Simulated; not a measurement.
Superlattices of relaxed bulk Al (Im-3m, not its usual structure, 16.58 Å³/atom, gap on the mesh 0.00 eV) and Ti in the same structure; m/n counts planes of the exchanged element, first for Al. Cell and atoms are relaxed, and the formation energy counts from both relaxed end members.

Level of theory: DFT PBEsol, scalar-relativistic, plane waves, PAW.

Cutoff 420 eV; k points 9×9×6 on the computed 6-atom cell (Γ-centred); Gaussian smearing, width 0.10 eV; no spin polarisation.

Start (2/4 along [111]):

```
CELL_PARAMETERS angstrom
4.54133 0.00000 0.00000
-2.27066 3.93290 0.00000
0.00000 0.00000 5.56197
ATOMIC_POSITIONS crystal
Al 0.00000 0.00000 0.00000
Ti 0.66667 0.33333 0.33333
Al 0.33333 0.66667 0.16667
Ti 0.00000 0.00000 0.50000
Ti 0.66667 0.33333 0.83333
Ti 0.33333 0.66667 0.66667
```

Question: Relax it.

Answer: The free energy falls by 23 meV/atom.

| Quantity | Value |
| --- | --- |
| formation energy (meV/atom) | -228.4 |
| volume (Å³/atom) | 16.19 |
| gap on the mesh (eV) | 0 |

Relaxed structure:
```xyz
6
Lattice="4.4917 0.0000 0.0000 -2.2459 3.8900 0.0000 0.0000 0.0000 5.5586" Properties=species:S:1:pos:R:3 pbc="T T T"
Al    0.0000    0.0000   -0.0014
Ti    2.2459    1.2967    1.9434
Al    0.0000    2.5933    0.9278
Ti    4.4917    0.0000    2.8322
Ti    2.2459    1.2967    4.5416
Ti    0.0000    2.5933    3.6529
```

Small energy differences in metals hang on the k mesh (about 10 mJ/m² or 1 to 2 meV/atom on the mesh of the relaxation).

The run took 46 s on 2 threads of Arm Neoverse V2, with other jobs on the host, peak memory 0.47 GiB.